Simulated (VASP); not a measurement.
Wanted: the native input for a VASP 6.6.1 run.

```
Task                   : single point
Functional             : LDA
Potentials or basis    : VASP PAW LDA potentials, release 64 (Zr_sv, Al)
Cutoff                 : 520 eV
k mesh                 : 5 × 5 × 5
Occupations            : methfessel-paxton, width 0.1 eV
Spin                   : no spin polarisation
Dipole correction      : no
Further INCAR settings : ALGO = Fast; EDIFF = 1e-06; NBANDS = 18
```

The structure of ZrAl3 lies in POSCAR:

```
ZrAl3
1.0
    4.0819600000      0.0000000000      0.0000000000
    0.0000000000      4.0819600000      0.0000000000
    0.0000000000      0.0000000000      4.0819600000
Zr Al
1 3
Direct
    0.0000000000      0.0000000000      0.0000000000
    0.0000000000      0.5000000000      0.5000000000
    0.5000000000      0.0000000000      0.5000000000
    0.5000000000      0.5000000000      0.0000000000
```

The cell comes from a database or a generator and needn't be the stable form of this composition.

The input as run:

INCAR

```
PREC = Accurate ; ENCUT = 520
EDIFF = 1E-6 ; ISMEAR = 1
SIGMA = 0.1 ; LREAL = F
LASPH = T ; NELM = 100
ALGO = Fast ; ISIF = 2
LWAVE = F ; LCHARG = F
NBANDS = 18
```

KPOINTS

```
regular mesh
0
Gamma
  5 5 5
```

Potentials or basis: VASP PAW LDA potentials, release 64 (Zr_sv, Al).

Launch:

```bash
$ cat potpaw_LDA.64/Zr_sv/POTCAR potpaw_LDA.64/Al/POTCAR > POTCAR
$ mpirun -np 1 vasp_std > vasp.out
```

It gave:

```json
{
 "Pressure": "-3.0 GPa",
 "Band gap on the k mesh": "none (metal or under the smearing width)"
}
```

Wall time 6.9 s on 1 thread of Intel(R) Xeon(R) 6975P-C (Granite Rapids) (shared host), peak memory 0.14 GiB.
